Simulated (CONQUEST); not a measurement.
ScF3:

```
CELL_PARAMETERS angstrom
4.01245 0.00000 0.00000
0.00000 4.01245 0.00000
0.00000 0.00000 4.01245
ATOMIC_POSITIONS crystal
Sc 0.00000 0.00000 0.00000
F 0.50000 0.00000 0.00000
F 0.00000 0.50000 0.00000
F 0.00000 0.00000 0.50000
```

Base run:

- Program: CONQUEST 1.3
- Functional: PBE
- Potentials or basis: PseudoDojo NC PBE, DZ, grid cutoff 150 Ha
- k mesh: 7 × 7 × 7
- Occupations: fermi-dirac, width 0.05 eV
- Spin: no spin polarisation

Its results: band gap on the k mesh 5.93 eV, indirect (least direct gap 6.44 eV); pressure 3.1 GPa.

Q: The run is repeated on the same cell with these changes: potentials or basis from PseudoDojo NC PBE, DZ, grid cutoff 150 Ha to PseudoDojo NC PBE, SZ, grid cutoff 150 Ha. What comes out?

A: Band gap on the k mesh 5.28 eV, indirect (least direct gap 5.72 eV); pressure 0.6 GPa.

Caveats: the atomic basis is small; an odd mesh through Γ misses points on the zone boundary, where band edges often lie; the basis of atomic orbitals isn't converged, which shifts pressures, moduli and gaps.

Timing: of two timed runs behind this (PBE single point), the shorter took 13 s of wall time and the longer 34 s, on one thread of Intel Xeon Platinum 8488C (Sapphire Rapids). Launch command: `Conquest`. The hosts were shared, so the times are rough.
